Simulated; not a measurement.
# Nb2N: energy over the lattice constants a and c, part 2 of 2

A grid of calculations on Nb2N (P-3m1, No. 164; 3 atoms in the cell), to see where the energy is lowest and how it rises around there.

DFT PBEsol, scalar-relativistic, plane waves, PAW. The steps go on from the part before.

## (6) The run at (2.896 Å, 4.62 Å)

File input.yaml:

```yaml
crystal:
  lattice:
    - [2.8962, 0.0, 0.0]
    - [-1.4481, 2.5081827744, 0.0]
    - [0.0, 0.0, 4.6193]
  atoms:
    - { symbol: Nb, position: [0.6666666667, 0.3333333333, 0.2538753011] }
    - { symbol: Nb, position: [0.3333333333, 0.6666666667, 0.7461246989] }
    - { symbol: "N", position: [0.0, 0.0, 0.5] }
basis:
  ecutwfc: 520.0
kpoints:
  mp_grid: { grid: [15, 15, 8] }
hamiltonian:
  xc: pbesol
  pseudopotentials: { kind: paw, paw: { folder: soft_1 } }
scf:
  occupations: { method: gaussian, width: 0.15 }
output:
  forces: true
  stress: true
  eigenvalues: true
```

Command:

```sh
$ dft run input.yaml --threads 2 --pin off --max-ram 4096MiB --backend cpu --events-out ev --progress --plain --runs-dir out
```

The program printed (excerpt; [...] marks lines left out):

```text
Warning: <dir> the record states the generating functional pbe (its physics header spells it `PBE`), which answers neither for hamiltonian.xc's functional nor for the pbesol family's — results may be inconsistent (PPs are generated against a specific XC)
[...]
Warning: RAYON_NUM_THREADS=2 ignored (pool sized by the plan → 2); use --threads N
[...]
Pseudopotentials: kind: paw
Pseudopotential: Nb, paw, valence charge 13, recommended cutoff 420 eV (normal), <dir>
Pseudopotential: N, paw, valence charge 5, recommended cutoff 420 eV (normal), <dir>
Functional definition: PBEsol
[...]
Crystal: 3 atoms, lattice volume = 33.556 Å³
Basis set: ecut = 520 eV, 929 PW (Γ), exchange–correlation on 48×48×72 points (8 copies of the dense FFT grid, shifted against one another)
Bands: 20, of which v1, the nominal top of the filled ones, is band 16 counted from 1 (15 counted from 0)
Symmetry: 12 space group operations
Space group: P-3m1 (ITA 164), of the structure as read, at distance tolerance 3.2e-5 Å
k-points: 192 of 1800
[...]
SCF iter   1: F=—  HF=-9372.001142 eV  |F-HF|=—  |Δ(HF+E_count)|=         —  Δρ=8.90e-2  dr2=3.41e0  ethr=3.10e-3  ⟨swp⟩=5.0  Hψ=16943  notcnv=0
[...]
SCF iter   7: F=-9370.908418 eV  HF=-9370.908418 eV  |F-HF|=1.71e-8  |Δ(HF+E_count)|=   3.27e-6  Δρ=1.40e-5  dr2=2.58e-8  ethr=3.23e-10  ⟨swp⟩=7.8  Hψ=18341  notcnv=0
[...]
SCF converged after 7 iterations
Free energy (F): -9370.908418 eV
[...]
E sigma→0 (E₀):  -9370.903034 eV
Entropy (-TS):   -0.010768 eV (-3.589 meV/atom)
Fermi energy:    22.691158 eV
[...]
--- Forces (eV/Å), atoms counted from 1 ---
  atom   1  Nb    -0.00000000    -0.00000000    -2.44430416
  atom   2  Nb     0.00000000     0.00000000     2.44430416
  atom   3  N     -0.00000000    -0.00000000     0.00000000
[...]
--- Stress (GPa, compression-positive) ---
       78.816238       0.000000       0.000000
        0.000000      78.816238       0.000000
        0.000000       0.000000      65.608732
  P = ⅓ Tr σ = 74.4137 GPa (744.137 kbar)
--- Band table (eV; the first three rows and the last of 192) ---
  k-point 0: bands = ["-32.4620", "-32.0770", "-9.7852", "-7.9565", "-7.9565", "-7.7390", "-7.7390", "-7.5968", "5.8329", "14.0133", "15.7576", "15.7576", "19.7119", "21.6925", "22.2060", "22.2060", "23.0613", "23.0613", "23.4649", "24.2804"]
[...]
```

It took 4.8 s on 2 threads of Arm Neoverse V1, shared host; peak memory 0.4 GiB.

That is 456 meV/atom from the zero.

## (7) The run at (3.114 Å, 4.74 Å)

Edit input.yaml of step 6 so:

```diff
@@ -2,5 +2,5 @@
   lattice:
-    - [2.8962, 0.0, 0.0]
-    - [-1.4481, 2.5081827744, 0.0]
-    - [0.0, 0.0, 4.6193]
+    - [3.1142000138, 0.0, 0.0]
+    - [-1.5571000069, 2.6969763245, 0.0]
+    - [0.0, 0.0, 4.7393]
   atoms:
```

Command:

```sh
$ dft run input.yaml --threads 2 --pin off --max-ram 4096MiB --backend cpu --events-out ev --progress --plain --runs-dir out
```

The program printed (excerpt; [...] marks lines left out):

```text
[...]
SCF converged after 7 iterations
Free energy (F): -9372.267537 eV
[...]
E sigma→0 (E₀):  -9372.261408 eV
Entropy (-TS):   -0.012259 eV (-4.086 meV/atom)
Fermi energy:    18.809032 eV
[...]
--- Forces (eV/Å), atoms counted from 1 ---
  atom   1  Nb     0.00000000    -0.00000000    -0.05982306
  atom   2  Nb     0.00000000     0.00000000     0.05982306
  atom   3  N      0.00000000     0.00000000     0.00000000
[...]
--- Stress (GPa, compression-positive) ---
        2.536189      -0.000000      -0.000000
        0.000000       2.536189       0.000000
       -0.000000       0.000000       5.492447
  P = ⅓ Tr σ = 3.5216 GPa (35.216 kbar)
--- Band table (eV; the first three rows and the last of 192) ---
  k-point 0: bands = ["-36.5117", "-36.2915", "-13.2750", "-12.3124", "-12.3124", "-12.1378", "-12.1378", "-11.9341", "2.4697", "11.2331", "12.7309", "12.7309", "15.6149", "18.4378", "18.4378", "18.5042", "18.8831", "18.8831", "19.5710", "20.1452"]
[...]
```

It took 5.5 s on 2 threads of Arm Neoverse V1, shared host; peak memory 0.42 GiB.

Energy on the map's scale: 2.8 meV/atom.

## (8) The run at (2.951 Å, 4.68 Å)

Edit input.yaml of step 7 so:

```diff
@@ -2,5 +2,5 @@
   lattice:
-    - [3.1142000138, 0.0, 0.0]
-    - [-1.5571000069, 2.6969763245, 0.0]
-    - [0.0, 0.0, 4.7393]
+    - [2.9507, 0.0, 0.0]
+    - [-1.47535, 2.5553811589, 0.0]
+    - [0.0, 0.0, 4.6793]
   atoms:
```

Command:

```sh
$ dft run input.yaml --threads 2 --pin off --max-ram 4096MiB --backend cpu --events-out ev --progress --plain --runs-dir out
```

The program printed (excerpt; [...] marks lines left out):

```text
[...]
SCF converged after 7 iterations
Free energy (F): -9371.576071 eV
[...]
E sigma→0 (E₀):  -9371.570525 eV
Entropy (-TS):   -0.011091 eV (-3.697 meV/atom)
Fermi energy:    21.503719 eV
[...]
--- Forces (eV/Å), atoms counted from 1 ---
  atom   1  Nb     0.00000000    -0.00000000    -1.65604303
  atom   2  Nb    -0.00000000     0.00000000     1.65604303
  atom   3  N     -0.00000000     0.00000000     0.00000000
[...]
--- Stress (GPa, compression-positive) ---
       52.003429       0.000000       0.000000
        0.000000      52.003429       0.000000
        0.000000       0.000000      42.047033
  P = ⅓ Tr σ = 48.6846 GPa (486.846 kbar)
--- Band table (eV; the first three rows and the last of 192) ---
  k-point 0: bands = ["-33.6925", "-33.3734", "-10.8281", "-9.2880", "-9.2880", "-9.0916", "-9.0916", "-8.9463", "4.7464", "13.1322", "14.8454", "14.8454", "18.4067", "20.6371", "21.0550", "21.0550", "21.8139", "21.8139", "22.2668", "23.0049"]
[...]
```

It took 4.9 s on 2 threads of Arm Neoverse V1, shared host; peak memory 0.41 GiB.

That is 233 meV/atom from the zero.

## (9) The run at (3.060 Å, 4.74 Å)

Edit input.yaml of step 8 so:

```diff
@@ -2,5 +2,5 @@
   lattice:
-    - [2.9507, 0.0, 0.0]
-    - [-1.47535, 2.5553811589, 0.0]
-    - [0.0, 0.0, 4.6793]
+    - [3.0597, 0.0, 0.0]
+    - [-1.52985, 2.649777928, 0.0]
+    - [0.0, 0.0, 4.7393]
   atoms:
```

Command:

```sh
$ dft run input.yaml --threads 2 --pin off --max-ram 4096MiB --backend cpu --events-out ev --progress --plain --runs-dir out
```

The program printed (excerpt; [...] marks lines left out):

```text
Warning: <dir> the record states the generating functional pbe (its physics header spells it `PBE`), which answers neither for hamiltonian.xc's functional nor for the pbesol family's — results may be inconsistent (PPs are generated against a specific XC)
[...]
Warning: RAYON_NUM_THREADS=2 ignored (pool sized by the plan → 2); use --threads N
[...]
Pseudopotentials: kind: paw
Pseudopotential: Nb, paw, valence charge 13, recommended cutoff 420 eV (normal), <dir>
Pseudopotential: N, paw, valence charge 5, recommended cutoff 420 eV (normal), <dir>
Functional definition: PBEsol
[...]
Crystal: 3 atoms, lattice volume = 38.424 Å³
Basis set: ecut = 520 eV, 1073 PW (Γ), exchange–correlation on 48×48×72 points (8 copies of the dense FFT grid, shifted against one another)
Bands: 20, of which v1, the nominal top of the filled ones, is band 16 counted from 1 (15 counted from 0)
Symmetry: 12 space group operations
Space group: P-3m1 (ITA 164), of the structure as read, at distance tolerance 3.4e-5 Å
k-points: 192 of 1800
[...]
SCF iter   1: F=—  HF=-9373.377096 eV  |F-HF|=—  |Δ(HF+E_count)|=         —  Δρ=8.05e-2  dr2=3.63e0  ethr=3.10e-3  ⟨swp⟩=5.0  Hψ=16009  notcnv=0
[...]
SCF iter   7: F=-9372.193046 eV  HF=-9372.193046 eV  |F-HF|=3.64e-8  |Δ(HF+E_count)|=   4.37e-6  Δρ=1.63e-5  dr2=2.96e-8  ethr=3.23e-10  ⟨swp⟩=7.0  Hψ=18022  notcnv=0
[...]
SCF converged after 7 iterations
Free energy (F): -9372.193046 eV
[...]
E sigma→0 (E₀):  -9372.187326 eV
Entropy (-TS):   -0.011439 eV (-3.813 meV/atom)
Fermi energy:    19.579212 eV
[...]
--- Forces (eV/Å), atoms counted from 1 ---
  atom   1  Nb     0.00000000     0.00000000    -0.49282903
  atom   2  Nb     0.00000000    -0.00000000     0.49282903
  atom   3  N     -0.00000000     0.00000000     0.00000000
[...]
--- Stress (GPa, compression-positive) ---
       15.145102       0.000000      -0.000000
        0.000000      15.145102       0.000000
       -0.000000       0.000000      13.402649
  P = ⅓ Tr σ = 14.5643 GPa (145.643 kbar)
--- Band table (eV; the first three rows and the last of 192) ---
  k-point 0: bands = ["-35.7074", "-35.4660", "-12.5684", "-11.4516", "-11.4516", "-11.2755", "-11.2755", "-11.0964", "3.0878", "11.7537", "13.3408", "13.3408", "16.3829", "19.0600", "19.1871", "19.1871", "19.7327", "19.7327", "20.3362", "20.9522"]
[...]
```

It took 5.3 s on 2 threads of Arm Neoverse V1, shared host; peak memory 0.41 GiB.

On the map this point reads 28 meV/atom.

## (10) Grid point (2.951 Å, 4.86 Å)

Edit input.yaml of step 9 so:

```diff
@@ -2,5 +2,5 @@
   lattice:
-    - [3.0597, 0.0, 0.0]
-    - [-1.52985, 2.649777928, 0.0]
-    - [0.0, 0.0, 4.7393]
+    - [2.9507, 0.0, 0.0]
+    - [-1.47535, 2.5553811589, 0.0]
+    - [0.0, 0.0, 4.8593]
   atoms:
```

Command:

```sh
$ dft run input.yaml --threads 2 --pin off --max-ram 4096MiB --backend cpu --events-out ev --progress --plain --runs-dir out
```

The program printed (excerpt; [...] marks lines left out):

```text
[...]
SCF converged after 8 iterations
Free energy (F): -9371.837675 eV
[...]
E sigma→0 (E₀):  -9371.830826 eV
Entropy (-TS):   -0.013698 eV (-4.566 meV/atom)
Fermi energy:    20.649369 eV
[...]
--- Forces (eV/Å), atoms counted from 1 ---
  atom   1  Nb    -0.00000000    -0.00000000    -1.40051182
  atom   2  Nb     0.00000000     0.00000000     1.40051182
  atom   3  N     -0.00000000     0.00000000     0.00000000
[...]
--- Stress (GPa, compression-positive) ---
       38.884421       0.000000       0.000000
        0.000000      38.884421       0.000000
        0.000000       0.000000      20.527854
  P = ⅓ Tr σ = 32.7656 GPa (327.656 kbar)
--- Band table (eV; the first three rows and the last of 192) ---
  k-point 0: bands = ["-34.6074", "-34.3682", "-11.5936", "-10.1887", "-10.1887", "-10.0449", "-10.0449", "-10.0201", "3.9434", "12.4974", "14.3564", "14.3564", "17.3837", "19.4282", "20.2202", "20.2202", "21.1789", "21.1789", "21.3461", "22.0573"]
[...]
```

Wall time 5.2 s (2 threads of Arm Neoverse V1, shared host); peak memory 0.41 GiB.

Energy on the map's scale: 146 meV/atom.

## (11) All points together

81 points were computed. Energies in meV/atom, from the relaxed crystal:

| lattice constant c (Å) ↓, lattice constant a (and b) (Å) → | 2.896 | 2.951 | 3.005 | 3.060 | 3.114 | 3.169 | 3.223 | 3.278 | 3.332 |
| --- | --- | --- | --- | --- | --- | --- | --- | --- | --- |
| 5.04 | 217 | 113 | 53 | 30 | 41 | 81 | 146 | 233 | 339 |
| 4.98 | 232 | 119 | 50 | 20 | 24 | 58 | 118 | 201 | 303 |
| 4.92 | 253 | 130 | 52 | 14 | 11 | 39 | 94 | 172 | 270 |
| 4.86 | 280 | 146 | 59 | 13 | 3 | 25 | 74 | 148 | 242 |
| 4.80 | 313 | 169 | 72 | 17 | 0 | 15 | 59 | 128 | 217 |
| 4.74 | 353 | 197 | 91 | 28 | 3 | 11 | 49 | 112 | 198 |
| 4.68 | 401 | 233 | 117 | 44 | 12 | 13 | 44 | 102 | 183 |
| 4.62 | 456 | 277 | 150 | 68 | 27 | 21 | 46 | 98 | 174 |
| 4.56 | 520 | 328 | 190 | 99 | 49 | 35 | 53 | 100 | 171 |

On the same grid, pressure (GPa):

```tsv
lattice constant c (Å) ↓, lattice constant a (and b) (Å) →	2.896	2.951	3.005	3.060	3.114	3.169	3.223	3.278	3.332
5.04	34	20	7	−3	−12	−19	−25	−30	−34
4.98	39	24	11	0	−9	−17	−23	−28	−32
4.92	44	28	15	3	−6	−14	−21	−26	−31
4.86	49	33	19	7	−3	−12	−19	−24	−29
4.80	55	38	23	11	0	−9	−16	−22	−27
4.74	61	43	28	15	4	−6	−14	−20	−25
4.68	68	49	33	19	7	−3	−11	−18	−23
4.62	74	55	38	23	11	1	−8	−15	−21
4.56	82	61	43	28	16	5	−4	−12	−18
```

## (12) Results

What follows sums up all 2 parts.

| quantity | value |
| --- | --- |
| lowest point | (3.114 Å, 4.80 Å), 0 meV/atom |
| highest computed point | (2.896 Å, 4.56 Å), 520 meV/atom above the lowest |
| pressure (GPa) | −34 at (3.332 Å, 5.04 Å) to 82 at (2.896 Å, 4.56 Å); 0 at the lowest point |
| time for all points | 8.2 min on 2 threads, shared host |

**Reading.** The lowest computed point is at (3.114 Å, 4.80 Å), which is the relaxed crystal itself. No other kind of well shows on this grid. The highest computed point, (2.896 Å, 4.56 Å), lies 520 meV/atom above the lowest. Round the minimum the valley is somewhat tilted: raising lattice constant a (and b) shifts the best value of lattice constant c downwards (coupling k₁₂/√(k₁₁k₂₂) about 0.5). The final runs have no spin polarisation, so a magnetic state may lie lower.
